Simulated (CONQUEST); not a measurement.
GaP under changes of volume

One of the cells (20.240 Å³/atom); the others are scaled copies at fixed shape and fractional positions:

```
Ga P
1.0
     3.85409    0.00000    0.00000
     0.00000    3.85409    0.00000
     0.00000    0.00000    5.45050
Ga P
2 2
Direct
  0.00000 0.00000 0.00000
  0.50000 0.50000 0.50000
  0.00000 0.50000 0.25000
  0.50000 0.00000 0.75000
```

```yaml
Program: CONQUEST 1.3
Functional: PBE
Potentials_or_basis: PseudoDojo NC PBE, SZP, grid of 36 × 36 × 60 points
k_mesh: 7 × 7 × 5
Occupations: fermi-dirac, width 0.05 eV
Spin: no spin polarisation
```

```tsv
volume (Å³/atom)	energy over the lowest point (meV/atom)	pressure (GPa)	gap on the mesh (eV)
19.026	107.19	13.4	1.55
19.431	76.20	11.1	1.59
19.836	?	?	?
20.240	31.19	6.8	1.67
20.645	16.76	4.8	1.70
21.050	6.50	3.4	1.72
21.455	0.00	1.8	1.66
```

Task: What does the run at 19.836 Å³/atom give?

Result: Energy over the lowest point 50.98 meV/atom; pressure 9.0 GPa; gap on the mesh 1.63 eV.

Worked out: A Birch-Murnaghan fit of order 3 (a polynomial in V^(-2/3)) to the other rows has its minimum at 22.00 Å³/atom, just outside them, with B0 = V·E''(V) = 66 GPa and B' = 4.7. It gives 50.97 meV/atom at 19.836 Å³/atom, against the run's 50.98, and -dE/dV = 8.8 GPa, against 9.0. A parabola through the other rows of the gap, of slope 1.87 eV per unit of ln V there, gives 1.65 eV, against the run's 1.63.

Energies are extrapolated to zero smearing.

Caveats: the atomic basis is small; an odd mesh through Γ misses points on the zone boundary, where band edges often lie; the basis of atomic orbitals isn't converged, which shifts pressures, moduli and gaps; the run breaks the cell's symmetry a little (some runs). Spin-orbit coupling on Ga is left out.

Timing: 7 timed runs behind this (PBE equation of state) needed 24 to 26 s of wall time each (median 26 s), on one thread of Intel Xeon 6975P-C (Granite Rapids). Launch command: `Conquest`. The hosts were shared, so the times are rough.
